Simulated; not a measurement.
# SiC: response to strain

SiC is deformed so: equal xx and yy strain of +3 %. What stress and forces result, by LAPW, PAW and all-electron datasets made for the crystal?

Computed with an electronic-structure code (DFT PBEsol, scalar-relativistic, unless a step's input says otherwise).

## Step 1: Starting point

It takes space group P6_3mc (No. 186, hexagonal). Conventional cell: a = 3.076 Å, b = 3.076 Å, c = 5.048 Å, α = 90.00°, β = 90.00°, γ = 120.00°. Si (site symmetry 3m) is surrounded by 4 C at 1.87 to 1.94 Å. C (site symmetry 3m) is surrounded by 4 Si at 1.87 to 1.94 Å.

Structure file:

```
CELL_PARAMETERS angstrom
3.07600 0.00000 0.00000
-1.53800 2.66389 0.00000
0.00000 0.00000 5.04800
ATOMIC_POSITIONS crystal
Si 0.33333 0.66667 0.00000
Si 0.66667 0.33333 0.50000
C 0.33333 0.66667 0.38500
C 0.66667 0.33333 0.88500
```

Atoms are numbered in the order of the input: Si1, Si2, C3, C4.

## Step 2: After the deformation

Space group P6_3mc before, P6_3mc after.

## Step 3: All-electron LAPW

Contents of input.yaml:

```yaml
crystal:
  lattice:
    - [3.1682781526, 0.0, 0.0]
    - [-1.5841390763, 2.7438093665, 0.0]
    - [0.0, 0.0, 5.048]
  atoms:
    - { symbol: Si, position: [0.3333333333, 0.6666666667, 0.0] }
    - { symbol: Si, position: [0.6666666667, 0.3333333333, 0.5] }
    - { symbol: C, position: [0.3333333333, 0.6666666667, 0.385] }
    - { symbol: C, position: [0.6666666667, 0.3333333333, 0.885] }
kpoints:
  mp_grid: { grid: [15, 15, 8] }
  band_path:
    path:
      - [0.0, 0.0, 0.0]
      - [0.5, 0.0, 0.0]
      - [0.3333333333, 0.3333333333, 0.0]
      - [0.0, 0.0, 0.0]
      - [0.0, 0.0, 0.5]
      - [0.5, 0.0, 0.5]
      - [0.3333333333, 0.3333333333, 0.5]
      - [0.0, 0.0, 0.5]
      - [0.5, 0.0, 0.5]
    npoints: 5
scf:
  occupations: { method: fermi_dirac, width: 0.08 }
hamiltonian:
  xc: pbesol
  pseudopotentials: { kind: all_electron, lapw: { basis_error: 0.001 } }
output:
  forces: true
  stress: true
  eigenvalues: true
```

On the command line:

```
$ dft run input.yaml --threads 1 --pin off --max-ram 6144MiB --backend cpu --events-out ev --progress --plain --runs-dir out
```

## Step 4: Frozen-core PAW

Contents of input.yaml:

```yaml
crystal:
  lattice:
    - [3.1682781526, 0.0, 0.0]
    - [-1.5841390763, 2.7438093665, 0.0]
    - [0.0, 0.0, 5.048]
  atoms:
    - { symbol: Si, position: [0.3333333333, 0.6666666667, 0.0] }
    - { symbol: Si, position: [0.6666666667, 0.3333333333, 0.5] }
    - { symbol: C, position: [0.3333333333, 0.6666666667, 0.385] }
    - { symbol: C, position: [0.6666666667, 0.3333333333, 0.885] }
kpoints:
  mp_grid: { grid: [15, 15, 8] }
scf:
  occupations: { method: fermi_dirac, width: 0.08 }
hamiltonian:
  xc: pbesol
  pseudopotentials: { kind: paw }
output:
  forces: true
  stress: true
  eigenvalues: true
  efg: { contact_densities: true }
```

## Step 5: All-electron PAW on datasets made for the crystal

Edit input.yaml of step 4 so:

```diff
@@ -16,3 +16,3 @@
   xc: pbesol
-  pseudopotentials: { kind: paw }
+  pseudopotentials: { kind: all_electron, datasets: crystal }
 output:
```

(Steps that only read results are left out.)

Q: Predict the outcome of this session. Wanted: pressure; largest shear or deviatoric stress.

As calculated:

```
                                 quantity                                                 value
                                 pressure  LAPW -11.87, PAW -11.86, crystal datasets -11.88 GPa
largest shear or deviatoric stress (LAPW)                                              6.97 GPa
```

In words: The largest part of the stress beyond the pressure is 6.97 GPa in size, in the zz component; the atoms are carried along and not relaxed. No run of the undeformed cell stands beside it, so the pressure holds what the given cell had before the change. PAW: stress within 0.01 GPa of LAPW, forces within 1 meV/Å. Crystal datasets: stress within 0.01 GPa of LAPW, forces within 1 meV/Å.

**Sources of the measured values.**

The hexagonal space group P6₃mc covers several stackings of SiC, so each value below belongs to the polytype named.

For 6H at 292 K, polarised infrared reflectance puts the E1(TO) mode at 797.5 cm⁻¹ and the LO mode for E ⊥ c at a wavelength of 10.26 µm [2]. The TO value is a one-oscillator fit to a gray crystal, with reflectance scaled to a 97% maximum; the colour is linked to impurities that should not affect the main band [2].

For E ∥ c, A1(TO) is fitted at 787.8 cm⁻¹; its position is hard to constrain but clearly below that for E ⊥ c [2]. The corresponding A1(LO) is 966.9 cm⁻¹ with one oscillator and 968.9 cm⁻¹ with four [2]. Compiled 6H dielectric constants along c are 10.03 (static) and 6.70 (high-frequency) [3]. Their ratio, about 1.5, matches the squared LO/TO frequency ratio; this is a consistency check rather than independent support, since static constants of SiC are commonly derived from phonon frequencies by this very relation.

The four-oscillator fit adds weak features at 836.0 (broad), 883.7 and 888.5 cm⁻¹; the source suggests that impurities are connected with the strength of the folded modes [2]. A synthetic moissanite gem shows a further weak mode at 970.0 cm⁻¹ for E ⊥ c, which the source finds consistent with zone folding [2].

Hard X-ray photoemission from n-type 4H wafers, through about 10 nm of annealed SiO₂ on the Si face, gives C 1s at 282.7 eV, alike for four annealing atmospheres [6]. For the N₂-annealed sample, Si 1s lies at 1840.5 ± 0.1 eV, and Si 2s at 151.8 and 151.9 ± 0.1 eV with 6 and 4 keV photons [6]. These energies depend on the Fermi level, so splittings compare better with theory than absolute positions.

Compiled 6H bond lengths are 1.886 Å (three bonds) and 1.894 Å (along the stacking axis) [7]. Compiled cyclotron-resonance masses for 6H are 0.66 ± 0.02 (perpendicular) and 1.85 ± 0.03 m₀ (parallel) for holes, and 0.48 ± 0.02 m₀ for electrons (perpendicular) [8].

The compiled 6H indirect gap, 3.02 eV, is labelled room temperature [4] but matches the known low-temperature excitonic gap. Zero-point motion and exciton binding both place such an edge below a static quasiparticle gap.

Raman lines of a natural 6H grain from siliceous breccia include A1(LO) at 963.0 ± 0.3 cm⁻¹, below both infrared results, and E2(TO) at 762.0 and 783.0 ± 0.3 cm⁻¹ [1]. The E2 lines are unusual, lying some 5 cm⁻¹ below their customary positions.

Several compiled values are doubtful. The 4H c axis of 10.053 Å [3] is roughly 0.3% short. The 6H expansion along a, 4.3 × 10⁻⁶ /K [5], is too high for room temperature, where about 3 × 10⁻⁶ /K is usual. The 4H exciton binding energy of 35 meV [9] compares with a usual 20 meV. The 6H "optical phonon energy" of 0.104 eV [10] falls between the zone-centre TO and LO energies and represents neither.

Sources

[1] "Insight into the structural, elastic and electronic properties of a new orthorhombic 6O-SiC polytype" (2020, doi:10.1038/s41598-020-64415-4)
[2] "Optical properties of silicon carbide for astrophysical applications I. New laboratory infrared reflectance spectra and optical constants" (2008, arXiv:0803.1210)
[3] a printed reference work, on basic parameters of silicon carbide polytypes
[4] a printed reference work, on semiconductor band gaps, excitons and lattice parameters
[5] a printed reference work, on material properties of III-nitride semiconductors and SiC
[6] "Effects of nitridation on SiC/SiO$_2$ structures studied by hard X-ray photoelectron spectroscopy" (2019, arXiv:1912.06592)
[7] a printed reference work, on structural, mechanical and thermal properties of silicon carbide polytypes
[8] a printed reference work, on effective masses and transport in group IV semiconductors
[9] a printed reference work, on zinc oxide ultraviolet photodetectors and wide-gap semiconductors
[10] a printed reference work, on MESFET devices and semiconductor material properties

Timing: 3 timed runs behind this (inputs of 4 atoms) needed 5.5 to 50 s of wall time each, on one thread of Intel Xeon Platinum 8488C (Sapphire Rapids). The hosts were shared, and the program was a development build.
